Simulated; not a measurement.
How the field gradients follow the size of the cell in KScBP2HO9

Reference cell: a refined structure from the COD, its atoms then relaxed with PBE in this cell.

Space group P-1 (No. 2); a = 5.2696, b = 8.2739, c = 8.3890 Å, α = 88.22°, β = 79.70°, γ = 86.67°.

| site | Wyckoff | site symmetry | x | y | z |
| --- | --- | --- | --- | --- | --- |
| K | 2i | 1 | 0.7201 | 0.3226 | 0.1179 |
| Sc | 2i | 1 | 0.2784 | 0.1965 | 0.8009 |
| B | 2i | 1 | 0.1060 | 0.2679 | 0.4400 |
| H | 2i | 1 | 0.4055 | 0.1194 | 0.4768 |
| P9 | 2i | 1 | 0.1948 | 0.5733 | 0.3004 |
| P11 | 2i | 1 | 0.2132 | 0.0591 | 0.1918 |
| O13 | 2i | 1 | 0.0339 | 0.4104 | 0.7906 |
| O15 | 2i | 1 | 0.0250 | 0.1527 | 0.3312 |
| O17 | 2i | 1 | 0.0676 | 0.9171 | 0.1493 |
| O19 | 2i | 1 | 0.1324 | 0.6638 | 0.4651 |
| O21 | 2i | 1 | 0.2764 | 0.1789 | 0.0469 |
| O23 | 2i | 1 | 0.2619 | 0.3915 | 0.3396 |
| O25 | 2i | 1 | 0.2742 | 0.1877 | 0.5444 |
| O27 | 2i | 1 | 0.4421 | 0.6342 | 0.1992 |
| O29 | 2i | 1 | 0.4650 | 0.0055 | 0.2546 |

One atom of each set is listed.

Level of theory: DFT, PBE, plane waves and PAW, scalar-relativistic, 420 eV cutoff, Γ-centred 4×3×3 k-points, Fermi–Dirac smearing 0.02 eV.

The cell is scaled uniformly, and the ions keep their fractional positions. Five of the sites with a gradient are followed.

Task: How do the gradients (10²¹ V/m²) respond?

Result: 

| V/V₀ | K V_zz (η) | Sc V_zz (η) | B V_zz (η) | H V_zz (η) | P9 V_zz (η) |
| --- | --- | --- | --- | --- | --- |
| 0.98 | 1.00 (0.86) | 1.19 (0.69) | 0.29 (0.43) | 4.05 (0.11) | 2.41 (0.95) |
| 1.00 | 0.98 (0.86) | 1.19 (0.65) | 0.29 (0.40) | 3.87 (0.11) | 2.39 (0.95) |
| 1.03 | 0.94 (0.85) | 1.19 (0.59) | 0.30 (0.35) | 3.61 (0.12) | 2.36 (0.94) |
| 1.04 | 0.93 (0.86) | 1.19 (0.58) | 0.30 (0.33) | 3.53 (0.12) | 2.35 (0.94) |

Logarithmic slopes d ln|V_zz|/d ln V over the series: K -1.3, Sc -0.1, B 0.7, H -2.3, P9 -0.4. Point charges on a uniformly scaled lattice would give −1; charge that moves in the bonds makes the difference.

The atoms aren't relaxed in the scaled cells (forces up to 0.72 eV/Å): every bond scales with the cell, where a real crystal would keep its stiff bonds nearly fixed.

Timing: 4 timed runs behind this (inputs of 30 atoms) took 51 s to 5.1 min of wall time each, on one thread of Intel Xeon Platinum 8559C (Emerald Rapids). Launch command: `dft run input.yaml --threads 1 --pin off --max-ram 3072MiB --backend cpu --events-out ev --progress --plain --runs-dir out`. The hosts were shared, so the times are rough. The program was a development build.
